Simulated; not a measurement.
Ba3InB3O9: field gradients at two levels of theory

Cell: a Materials Project structure (computed, not necessarily an observed phase), taken as it stands.

```cif
data_Ba3InB3O9
_symmetry_space_group_name_H-M 'R-3:H'
_symmetry_Int_Tables_number 148
_cell_length_a 12.8232
_cell_length_b 12.8232
_cell_length_c 9.4288
_cell_angle_alpha 90.000
_cell_angle_beta 90.000
_cell_angle_gamma 120.000
loop_
_atom_site_label
_atom_site_type_symbol
_atom_site_symmetry_multiplicity
_atom_site_Wyckoff_symbol
_atom_site_fract_x
_atom_site_fract_y
_atom_site_fract_z
Ba Ba 18 f 0.1369 0.3719 0.5280
In7 In 3 a 0.0000 0.0000 0.0000
In8 In 3 b 0.0000 0.0000 0.5000
B B 18 f 0.9443 0.1301 0.2649
O15 O 18 f 0.8834 0.0309 0.3545
O21 O 18 f 0.9875 0.2452 0.3135
O27 O 18 f 0.9499 0.1118 0.1201
```

One atom of each set is listed; the run and its k-mesh use a cell of 32 atoms with edges of 8.04, 8.04, 8.04 Å.

First run. Method: Kohn–Sham DFT, PBE, plane waves and PAW, scalar-relativistic, 420 eV cutoff, Γ-centred 4×4×4 k-points, Fermi–Dirac smearing 0.02 eV.

```tsv
site	V_zz (10²¹ V/m²)	η
Ba	-8.21	0.56
In7	1.12	0.00
In8	-4.49	0.00
B	2.54	0.17
O15	-7.89	0.64
O21	-6.14	0.44
O27	6.22	0.96
```

Second run. The same atoms and settings, except that the functional is r2SCAN and the cutoff is 500 eV.

Problem. What does the second run give?

Solution. 

```csv
site,V_zz,η,change of V_zz
Ba,-8.49,0.58,-0.28
In7,1.17,0.00,+0.05
In8,-4.44,0.00,+0.05
B,2.68,0.16,+0.14
O15,-8.01,0.63,-0.12
O21,-6.29,0.47,-0.15
O27,-6.25,1.00,–
```

The largest change of V_zz along a kept axis is on Ba, from -8.21 to -8.49. In per cent, |V_zz| changes by +3 on Ba, -1 to +5 on In, +5 on B, +2 on O (all sites that start above 0.5, bar those whose gradient vanishes or changes sign or whose main axis turns by over 40°). On O27 the largest principal value lies along another axis in the second run, so the two V_zz can't be compared directly.

Without spin–orbit coupling (the program notes it for Ba and In) the gradients can shift by some per cent, and by up to a factor of two, as the program warns.
For the first run: The largest force is 0.4 eV/Å, so the atoms aren't at the calculated equilibrium and relaxing them would move these values.

Cost: of two timed runs behind this (inputs of 32 atoms), the shorter took 3.4 min of wall time and the longer 6.3 min, on one thread of Intel Xeon at 2.5 GHz (Skylake/Cascade Lake). Launch command: `dft run input.yaml --threads 1 --pin off --max-ram 3072MiB --backend cpu --events-out ev --progress --plain --runs-dir out`. The hosts were shared with other jobs. The program was a development build.
